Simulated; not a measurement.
The system is Cr3As.

```xyz
4
Lattice="0.0000 2.8873 2.8873 2.8873 0.0000 2.8873 2.8873 2.8873 0.0000" Properties=species:S:1:pos:R:3 pbc="T T T"
As    0.0000    0.0000    0.0000
Cr    2.8873    2.8873    2.8873
Cr    4.3309    4.3309    4.3309
Cr    1.4436    1.4436    1.4436
```

The cell comes from a database or a generator and needn't be the stable form of this composition.

Base run:

- Program: an electronic-structure code
- Functional: PBEsol
- Potentials or basis: all-electron LAPW, scalar-relativistic
- Cutoff: 276 eV (chosen from the basis error)
- Basis error allowed: 0.002 eV/atom
- k mesh: 8 × 8 × 8
- Occupations: fermi-dirac, width 0.05 eV
- Spin: collinear spin, ferromagnetic start
- Starting moments: [0.0, 3.0, 3.0, 3.0] μB

Its results: pressure -3.7 GPa; net moment -0.62 μB per cell; site moments As +0.02; Cr +1.41, -1.01 μB.

**Question.** The run is repeated on the same cell with these changes: functional from PBEsol to LDA. What comes out?

**Answer.** Pressure -12.6 GPa; net moment -0.16 μB per cell; site moments As +0.01; Cr +0.96, -0.56 μB.

LDA binds more tightly than PBEsol, so the same cell stands under less pressure.

Caveats: the starting moments weren't kept.

Wall time of the runs with 4 atoms in the input: LDA band structure, 24 s; PBEsol band structure, 28 s. They ran on 4 threads of Arm Neoverse V2. Launch command: `dft run input.yaml --threads 4 --pin off --max-ram 12288MiB --backend cpu --events-out ev --progress --plain --runs-dir out`. This isn't a like-for-like benchmark. The hosts were shared, and the program was a development build.
